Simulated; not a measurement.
**Trial inputs on BeTe**

The reference input for the program (plane-wave DFT with PAW):

```yaml
crystal:
  lattice:
    - [0.0, 2.8314587876, 2.8314587876]
    - [2.8314587876, 0.0, 2.8314587876]
    - [2.8314587876, 2.8314587876, 0.0]
  atoms:
    - { symbol: Be, position: [0.0, 0.0, 0.0] }
    - { symbol: Te, position: [0.75, 0.75, 0.75] }
basis:
  ecutwfc: 420
kpoints:
  mp_grid: { grid: [4, 4, 4] }
hamiltonian:
  xc: pbe
scf:
  occupations: { method: gaussian, width: 0.1 }
output:
  forces: true
  stress: true
  eigenvalues: true
```

Command:

```bash
dft run input.yaml --threads 1 --pin off --max-ram 1331MiB --backend cpu --events-out ev --progress --plain --runs-dir out
```

The run converges in 6 SCF iterations on 8 irreducible k-points: pressure 0.46 GPa, gap on the sampled k-points 2.02 eV.

These settings were drawn at random to show what each does; none of the numbers is a converged property of the crystal. Each trial's input is given as a difference from the reference's; energies are extrapolated to zero smearing where there is one, and pressure is positive in compression.

Trial 1 (one atom moved):

```diff
 crystal:
   atoms:
-    - { symbol: Be, position: [0.0, 0.0, 0.0] }
-    - { symbol: Te, position: [0.75, 0.75, 0.75] }
+    - { symbol: Be, position: [0.0, 0.0, 0.0], spin: 1.0 }
+    - { symbol: Te, position: [0.741170629, 0.758829371, 0.758829371] }
+  symmetry: { time_reversal: false }
 basis:
-  ecutwfc: 420
+  ecutwfc: 160
 kpoints:
-  mp_grid: { grid: [4, 4, 4] }
+  mp_grid: { grid: [2, 2, 2] }
 scf:
+  lower_state_search: "off"
+  max_iter: 30
+  convergence: { dr2_threshold: "1e-10 eV" }
 output:
-  eigenvalues: true
+  eigenvalues: false
+  populations: true
+magnetization:
+  spin_polarized: true
```

The program refuses the input:

```text
Error: inconsistent input (crystal.symmetry.time_reversal, crystal.symmetry.detect): time_reversal: false is refused where crystal.symmetry.detect is not typed false — with detection left on, false cannot take time reversal from the run: detection, or the section that takes its place, decides whether it is kept …
```

Next try, with these keys changed back:

```diff
 crystal:
   atoms:
-    - { symbol: Te, position: [0.741170629, 0.758829371, 0.758829371] }
+    - { symbol: Te, position: [0.75, 0.75, 0.75] }
```

The message stays the same; the change is kept.

Next try, with these keys changed back:

```diff
 crystal:
-  symmetry: { time_reversal: false }
```

The run converges in 15 SCF iterations on 3 irreducible k-points: energy 18.31 eV per atom above the reference, pressure 30.92 GPa (unreliable at so low a cutoff), cell moment 0.00 μB. It warns that the cutoff lies under the recommended one, 420 eV for these potentials; that the starting moments were lost.

Trial 2:

```diff
 crystal:
   atoms:
-    - { symbol: Be, position: [0.0, 0.0, 0.0] }
-    - { symbol: Te, position: [0.75, 0.75, 0.75] }
+    - { symbol: Be, position: [0.0019597089, -0.008701003, -0.0043423417] }
+    - { symbol: Te, position: [0.7331538918, 0.7521498922, 0.7576597125], spin: 4.0 }
 basis:
-  ecutwfc: 420
+  ecutwfc: "9 Ha"
+  precision: mixed
 kpoints:
-  mp_grid: { grid: [4, 4, 4] }
+  mp_grid: { grid: [2, 2, 2] }
 hamiltonian:
-  xc: pbe
+  xc: revpbe
 scf:
-  occupations: { method: gaussian, width: 0.1 }
+  occupations: { method: cold, width: "0.005 Ry" }
+  lower_state_search: "off"
+  mixing: { ndim: 1, preconditioner: none }
+  initial_density: { chi_scale: 0, normalization: atom }
+  max_iter: 55
 output:
+  populations: true
+magnetization:
+  spin_polarized: true
```

The program refuses the input:

```text
Error: YAML parse error: error: line 11 column 14: unknown variant `mixed`, expected one of auto, f64
```

Next try, with these keys changed back:

```diff
 basis:
-  precision: mixed
```

The run converges in 45 SCF iterations on 8 irreducible k-points: pressure 8.58 GPa (unreliable at so low a cutoff), largest force 0.491 eV/Å (unreliable too), gap on the sampled k-points 1.86 eV, cell moment 0.00 μB. It warns that the cutoff lies under the recommended one, 420 eV for these potentials; that the starting moments were lost; that the state wasn't tested for a lower one. Forces of revPBE on these PAW sets can be off by 10 %.

Trial 3:

```diff
 basis:
-  ecutwfc: 420
+  ecutwfc: 310
 scf:
-  occupations: { method: gaussian, width: 0.1 }
+  occupations: { method: tetrahedron }
+  lower_state_search: standard
+  n_extra_bands: 8
 output:
-  eigenvalues: true
+  eigenvalues: false
+  dos: { method: smearing }
```

The run converges in 5 SCF iterations on 8 irreducible k-points: energy 20.5 meV per atom above the reference, pressure 0.47 GPa, gap on the sampled k-points 2.02 eV. It warns that the printed bands weren't solved further after the SCF; that the cutoff lies under the recommended one, 420 eV for these potentials; that forces and stress under tetrahedra may miss the energy's slope.

Trial 4:

```diff
 basis:
+  ecutrho_ratio: 2
 hamiltonian:
-  xc: pbe
+  xc: lda
 scf:
+  mixing: { ndim: 4, preconditioner: none, q_tf: 1.6 }
+  max_iter: 94
```

The program refuses the input:

```text
Error: inconsistent input (scf.mixing.q_tf, scf.mixing.preconditioner): is only consumed by preconditioner: auto | kerker | kerker_dos | resta | local_kerker
```

Next try, with these keys changed back:

```diff
 scf:
-  mixing: { ndim: 4, preconditioner: none, q_tf: 1.6 }
```

The run converges in 6 SCF iterations on 8 irreducible k-points: pressure -2.90 GPa, gap on the sampled k-points 1.91 eV. It warns that the density cutoff lies under the recommended one.

Trial 5:

```diff
-basis:
-  ecutwfc: 420
+basis: {}
 kpoints:
-  mp_grid: { grid: [4, 4, 4] }
+  mp_grid: { kspacing: 0.42 }
 scf:
-  occupations: { method: gaussian, width: 0.1 }
+  occupations: { method: methfessel_paxton, width: "0.01 Ry" }
+  mixing: { algorithm: broyden }
+  initial_density: { chi_scale: 0, normalization: atom }
+  max_iter: 30
+  convergence: { dr2_threshold: "1e-11 eV" }
```

The run converges in 10 SCF iterations on 10 irreducible k-points: energy 28.0 meV per atom below the reference, pressure 0.16 GPa, gap on the sampled k-points 2.12 eV.

Trial 6:

```diff
 basis:
-  ecutwfc: 420
+  ecutwfc: 170
 hamiltonian:
+  dispersion: d3bj
+magnetization:
+  spin_polarized: true
+  initial_magnetization: 2.0
+  spin_locking: { lock_magnetization: hard }
```

The run converges in 8 SCF iterations on 8 irreducible k-points: pressure 0.37 GPa (unreliable at so low a cutoff), cell moment 2.00 μB. It warns that the cutoff lies under the recommended one, 420 eV for these potentials; that the SCF threshold is loose for the stress.